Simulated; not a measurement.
# Si: relaxation of cell and atoms with PBE exchange only

Si:

```
Si
1.0
     3.83132    0.00000    0.00000
    -1.91566    3.31802    0.00000
     0.00000    0.00000    6.33262
Si
4
Cartesian
  1.9157 1.1060 5.9336
  0.0000 2.2120 2.7673
  1.9157 1.1060 3.5653
  0.0000 2.2120 0.3990
```

This isn't the form of Si at room conditions, which is diamond.

```yaml
Program: an electronic-structure code
Task: relaxation of cell and atoms
Functional: PBE exchange only
Potentials_or_basis: all-electron LAPW, scalar-relativistic
Basis_error_allowed: 0.001 eV/atom
k_mesh: 8 × 8 × 4
Occupations: fermi-dirac, width 0.025 eV
Spin: collinear spin, antiferromagnetic start, moments held on the sites
Starting_moments: "[0.5, -0.5, 0.5, -0.5] μB"
Search_for_lower_states: off
Moments_locked: each atom's moment, at its start value
```

The relaxed volume is 23.53 Å³/atom. The relaxed cell is a = 4.037 Å, b = 4.037 Å, c = 6.668 Å, α = 90.00°, β = 90.00°, γ = 120.00° and the space group after relaxing (to 0.05 Å) is P6_3/mmc (No. 194). The energy gained by relaxing is 115.6 meV/atom and the ionic steps are 6. The largest force after relaxing is 0.005 eV/Å, the band gap on the k mesh is 1.27 eV and the net moment is 0.00 μB per cell. The absolute moment is 3.23 μB per cell and the site moments are Si +0.51, -0.51 μB.

Forces in eV/Å, atoms in the order of the input:
```
Si   0.000  0.000  0.005
Si   0.000  0.000  0.005
Si   0.000  0.000 -0.005
Si   0.000  0.000 -0.005
```

Step by step:
```tsv
step	energy change (eV)	largest force (eV/Å)	volume (Å³)
1	0.0000	0.3055	80.50
2	-0.4124	0.0404	89.21
3	-0.4583	0.1082	93.04
4	-0.4629	0.0092	94.12
5	-0.4629	0.0024	94.12
6	-0.4624	0.0052	94.12
```

Final structure:
```xyz
4
Lattice="4.0372 0.0000 0.0000 -2.0186 3.4964 0.0000 0.0000 0.0000 6.6675" Properties=species:S:1:pos:R:3 pbc="T T T"
Si    2.0186    1.1655    6.2346
Si    0.0000    2.3309    2.9009
Si    2.0186    1.1655    3.7667
Si    0.0000    2.3309    0.4329
```

Run time: 7.2 min on 2 threads of Intel(R) Xeon(R) Processor @ 2.50GHz (Skylake/Cascade Lake) (shared host), peak memory 0.46 GiB.

Caveat: the volume moved by over 15 %; the SCF stop doesn't bound the stress; each atom's moment is held at its typed value, so this isn't a free magnetic state. A k mesh can miss the band edges.
